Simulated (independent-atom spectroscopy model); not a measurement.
Simulated survey. Each area is atoms × Dirac-Hartree-Slater cross section × dipole angular factor (unpolarised light) × TPP-2M mean free path, with flat transmission and tabulated elemental binding energies, so there are no chemical shifts. The TPP-2M gap parameter is set to 0, which shortens the paths if the solid is an insulator. Listed are full shells bound by more than 14 eV, with kinetic energy above 150 eV and area above 1 % of the strongest (a doublet is listed only if both partners pass the cuts on binding and kinetic energy, and then whole if its stronger partner passes 1 %); Auger lines and the 2s levels of N, O and F are left out, and shallow levels are bands in real solids. Conditions: photon energy 1253.6 eV, 45° between source and analyser; density 13.978 g/cm³.

Question: Every element of the compound shows at least one peak. Which elements are present, and in what ratio?

| binding energy (eV) | relative intensity |
| --- | --- |
| 14.2 | 51.5 |
| 15.9 | 40.5 |
| 29.9 | 6.0 |
| 38.0 | 2.7 |
| 51.7 | 8.9 |
| 64.2 | 2.7 |
| 65.3 | 3.6 |
| 71.2 | 100.0 |
| 74.5 | 78.3 |
| 99.2 | 6.3 |
| 99.8 | 3.2 |
| 101.7 | 3.6 |
| 149.7 | 8.0 |
| 211.5 | 74.5 |
| 220.0 | 51.1 |
| 314.6 | 87.1 |
| 331.6 | 59.3 |
| 380.7 | 33.2 |
| 438.2 | 12.5 |
| 519.4 | 35.1 |
| 538.0 | 9.7 |
| 609.1 | 11.0 |
| 725.4 | 8.4 |

In this model the signal per atom, relative to the largest, is 0.745 for the peak at 211.5, 1.00 for the peak at 71.2, 0.0797 for the peak at 149.7.

Answer: HfSiPt. Assignments: 14.2 Hf 4f7/2, 15.9 Hf 4f5/2, 29.9 Hf 5p3/2, 38.0 Hf 5p1/2, 51.7 Pt 5p3/2, 64.2 Hf 5s, 65.3 Pt 5p1/2, 71.2 Pt 4f7/2, 74.5 Pt 4f5/2, 99.2 Si 2p3/2, 99.8 Si 2p1/2, 101.7 Pt 5s, 149.7 Si 2s, 211.5 Hf 4d5/2, 220.0 Hf 4d3/2, 314.6 Pt 4d5/2, 331.6 Pt 4d3/2, 380.7 Hf 4p3/2, 438.2 Hf 4p1/2, 519.4 Pt 4p3/2, 538.0 Hf 4s, 609.1 Pt 4p1/2, 725.4 Pt 4s. Intensity over signal per atom gives Hf 74.5/0.745 ≈ 100, Pt 100.0/1.00 ≈ 100, Si 8.0/0.0797 ≈ 100, in the ratio 1 : 1 : 1.
